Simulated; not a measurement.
The system is SnS2 (Berndtite-2T).

```
CELL_PARAMETERS angstrom
3.63900 0.00000 0.00000
-1.81950 3.15147 0.00000
0.00000 0.00000 5.86800
ATOMIC_POSITIONS crystal
Sn 0.00000 0.00000 0.00000
S 0.66667 0.33333 0.75000
S 0.33333 0.66667 0.25000
```

```yaml
Program: an electronic-structure code
Task: relaxation of cell and atoms
Functional: revPBE
Potentials_or_basis: built-in PAW
Cutoff: "420 eV (not typed: the program's choice for these potentials)"
k_mesh: 8 × 8 × 5
Occupations: fermi-dirac, width 0.05 eV
Spin: no spin polarisation
```

At the start: volume 22.43 Å³/atom.

Problem. How do energy, volume and symmetry change on relaxing?

Solution. It ends after 19 steps and the volume is 33.74 Å³/atom (+50.4 %); space group P-3m1 (No. 164, to 0.05 Å).

Step by step:
```csv
step,energy change (eV),largest force (eV/Å),volume (Å³)
1,0.0000,0.2696,67.30
2,-0.1125,0.1269,76.45
3,-0.1432,0.0348,77.57
4,-0.1649,0.0156,79.96
5,-0.1730,0.0638,83.45
6,-0.1736,0.0070,84.32
7,-0.1873,0.0008,84.32
8,-0.1919,0.0115,86.22
9,-0.1966,0.0325,89.64
10,-0.1983,0.0319,93.15
11,-0.1983,0.0043,94.64
12,-0.1982,0.0002,94.88
13,-0.2021,0.0020,94.88
14,-0.2023,0.0440,97.14
15,-0.2023,0.0089,99.05
16,-0.2021,0.0077,100.94
17,-0.2021,0.0010,101.03
18,-0.2020,0.0008,101.21
19,-0.2035,0.0000,101.21
```

Final structure:
```
Sn S
1.0
     3.72990    0.00000    0.00000
    -1.86495    3.23019    0.00000
     0.00000    0.00000    8.40012
Sn S
1 2
Direct
  0.00000 0.00000 0.00000
  0.66667 0.33333 0.82392
  0.33333 0.66667 0.17608
```

Caveat: the volume moved by over 15 %; the plane-wave basis is chosen anew once the cell has moved, so the energies of steps on either side of that aren't comparable; this functional lacks dispersion, which binds the layers, so the pressure and a relaxed spacing across them are unreliable, and here the layers came unbound; the volume moved by +50 % from the deposited cell, more than functionals usually miss; the PAW data sets come from PBE, with cores solved anew for the run's functional, which leaves a small shift of forces and pressure.

Timing: the revPBE cell relaxation behind this (3 atoms in its input) took 55 s of wall time on 2 threads of Arm Neoverse N1, with a peak memory of 0.46 GiB. The command was `dft run input.yaml --threads 2 --pin off --max-ram 5120MiB --backend cpu --events-out ev --progress --plain --runs-dir out`. The host was shared, so the time is rough. The program was a development build.
